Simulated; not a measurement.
## TaRu under changes of volume

One of the cells (15.794 Å³/atom); the others are scaled copies at fixed shape and fractional positions:

```
Ta Ru
1.0
     3.05300    0.00000    0.00000
     0.00000    3.05300    0.00000
     0.00000    0.00000    3.38900
Ta Ru
1 1
Direct
  0.50000 0.50000 0.50000
  0.00000 0.00000 0.00000
```

* Program: an electronic-structure code
* Functional: LDA
* Potentials or basis: built-in PAW
* Cutoff: 420 eV (not typed: the program's choice for these potentials)
* k mesh: 9 × 9 × 8
* Occupations: fermi-dirac, width 0.05 eV
* Spin: no spin polarisation

| volume (Å³/atom) | energy over the lowest point (meV/atom) | pressure (GPa) |
| --- | --- | --- |
| 14.846 | 6.82 | 6.7 |
| 15.162 | 0.00 | 0.3 |
| 15.478 | 5.08 | -5.4 |
| 15.794 | 20.84 | -10.5 |
| 16.110 | 46.15 | -15.1 |
| 16.426 | 80.00 | -19.2 |
| 16.742 | ? | ? |

Q: What does the run at 16.742 Å³/atom give?

A: Energy over the lowest point 121.48 meV/atom; pressure -22.8 GPa.

Worked out: A Birch-Murnaghan fit of order 3 (a polynomial in V^(-2/3)) to the other rows has its minimum at 15.18 Å³/atom with B0 = V·E''(V) = 288 GPa and B' = 4.3 at fixed shape and positions, which overstates the stiffness. It gives 121.51 meV/atom at 16.742 Å³/atom, against the run's 121.48, and -dE/dV = -22.8 GPa, against -22.8.

Energies are extrapolated to zero smearing.

Caveats: the PAW data sets come from PBE, with cores solved anew for the run's functional, which leaves a small shift of forces and pressure.

Timing: 7 timed runs behind this (LDA single point; inputs of 2 atoms) took 6.8 to 8.8 s of wall time each (median 7.4 s), on 2 threads of Intel Xeon at 2.5 GHz (Skylake/Cascade Lake). Launch command: `dft run input.yaml --threads 2 --pin off --max-ram 5632MiB --backend cpu --events-out ev --progress --plain --runs-dir out`. The hosts were shared with other jobs. The program was a development build.
